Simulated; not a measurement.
Geometry optimisation: input, command and trajectory.

```yaml
crystal:
  lattice:
    - [3.4742878512, 0.0, 0.0]
    - [-1.7371439256, 3.0088215392, 0.0]
    - [0.0, 0.0, 6.2068971883]
  atoms:
    - { symbol: Ta, position: [0.0, 0.0, 0.0] }
    - { symbol: Se, position: [0.6666666667, 0.3333333333, 0.7286298559] }
    - { symbol: Se, position: [0.3333333333, 0.6666666667, 0.2713701441] }
basis:
  ecutwfc: 420
kpoints:
  mp_grid: { grid: [15, 15, 8] }
hamiltonian:
  xc: pbe
  dispersion: d3bj
scf:
  occupations: { method: gaussian, width: 0.1 }
output:
  forces: true
  stress: true
  eigenvalues: true
relax:
  adjacent_minimum: "off"
  f_tol: 0.01
  max_steps: 30
  cell: { stress_tol: 0.1, fix: [volume] }
```

```bash
dft run input.yaml --threads 1 --pin off --max-ram 2560MiB --backend cpu --events-out ev --progress --plain --runs-dir out
```

Theory: DFT PBE+D3(BJ), scalar-relativistic, plane waves, PAW.

The volume is held at 1.03 times that of the relaxed cell.

Of 5 frames 4 are shown, positions in Å and forces in eV/Å; the SCF threshold varies from step to step. Steps run on the plane waves of an earlier cell, with a Pulay correction in the pressure. The basis is chosen afresh for the last frame, the zero of the energies, and at times for earlier ones too; energy and pressure step there, also at an unchanged geometry. The mark taken_back stands on steps that the optimiser undid.

```xyz
3
Lattice="3.4743 0.0000 0.0000 -1.7371 3.0088 0.0000 0.0000 0.0000 6.2069" Properties=species:S:1:pos:R:3:forces:R:3 pbc="T T T" step=1 free_energy_over_end_meV_per_atom=4.23 pressure_GPa=-3.29
Ta    0.0000    0.0000    0.0000    0.0000    0.0000    0.0000
Se    1.7371    1.0029    4.5225    0.0000    0.0000    0.3935
Se    0.0000    2.0059    1.6844    0.0000    0.0000   -0.3935
3
Lattice="3.4542 0.0000 0.0000 -1.7271 2.9914 0.0000 0.0000 0.0000 6.2793" Properties=species:S:1:pos:R:3:forces:R:3 pbc="T T T" step=2 free_energy_over_end_meV_per_atom=14.74 pressure_GPa=2.92 taken_back
Ta    0.0000    0.0000    0.0000    0.0000    0.0000    0.0000
Se    1.7271    0.9971    4.6668    0.0000    0.0000   -0.8217
Se    0.0000    1.9943    1.6125    0.0000    0.0000    0.8217
3
Lattice="3.4581 0.0000 0.0000 -1.7290 2.9948 0.0000 0.0000 0.0000 6.2652" Properties=species:S:1:pos:R:3:forces:R:3 pbc="T T T" step=3 free_energy_over_end_meV_per_atom=0.03 pressure_GPa=-1.28
Ta    0.0000    0.0000    0.0000    0.0000    0.0000    0.0000
Se    1.7290    0.9983    4.5982    0.0000    0.0000    0.0306
Se    0.0000    1.9965    1.6670    0.0000    0.0000   -0.0306
3
Lattice="3.4599 0.0000 0.0000 -1.7299 2.9963 0.0000 0.0000 0.0000 6.2587" Properties=species:S:1:pos:R:3:forces:R:3 pbc="T T T" step=5 free_energy_over_end_meV_per_atom=0.00 pressure_GPa=-1.15
Ta    0.0000    0.0000    0.0000    0.0000    0.0000    0.0000
Se    1.7299    0.9988    4.5951    0.0000    0.0000   -0.0042
Se    0.0000    1.9976    1.6636    0.0000    0.0000    0.0042
```

Time: 94 s on 1 thread of Arm Neoverse V1, on a shared host, peak memory 0.54 GiB.

Spin–orbit coupling is left out, which can shift energies with elements as heavy as these. Spin polarisation was left out, and a magnetic state may lie lower.